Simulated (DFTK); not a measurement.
## ScS in DFTK: convergence with k mesh

ScS:

```
Sc S
1.0
     0.00000    2.58300    2.58300
     2.58300    0.00000    2.58300
     2.58300    2.58300    0.00000
Sc S
1 1
Direct
  0.50000 0.50000 0.50000
  0.00000 0.00000 0.00000
```

| Property | Result |
| --- | --- |
| Program | DFTK 0.8.2 |
| Task | convergence study |
| Functional | PBE |
| Potentials or basis | SPMS 1.0 (PBE) |
| Cutoff | 816 eV |
| k mesh | 1 × 1 × 1 |
| Occupations | fermi-dirac, width 0.1 eV |
| Spin | no spin polarisation |

These are the settings of the first run; the series varies k mesh, with any setting tied to it.

Hardware: 1 thread of Intel(R) Xeon(R) 6975P-C (Granite Rapids) (shared host).

```
      k mesh  energy less the tightest run, at zero smearing (meV/atom)  SCF cycles
   1 × 1 × 1                                                    7077.55          18
   3 × 3 × 3                                                      24.09          12
   4 × 4 × 4                                                      -0.11          11
   5 × 5 × 5                                                      -2.79          12
   7 × 7 × 7                                                       3.33          12
   8 × 8 × 8                                                       5.28          11
10 × 10 × 10                                                       1.96          11
12 × 12 × 12                                                       0.00          11
```

Not settled before the last step: the energy (to 1 meV/atom). Meshes of other sizes hit other points, so gaps and Fermi surfaces needn't settle smoothly. The tightest run that finished is the yardstick and may itself not be fully converged.

Caveat, for the tightest run too: the cutoff is short for these potentials, so energies and forces aren't converged, fitted volumes are rough and the log's stress (off by 3 to 10 GPa or more in trials) isn't used.

Run times: 8 timed runs behind this took 7.2 to 55 s of wall time each (median 16 s), on one thread of Intel Xeon 6975P-C (Granite Rapids). Launch command: `julia --threads=1 run.jl`. The machines were shared with other jobs, which can slow a run.
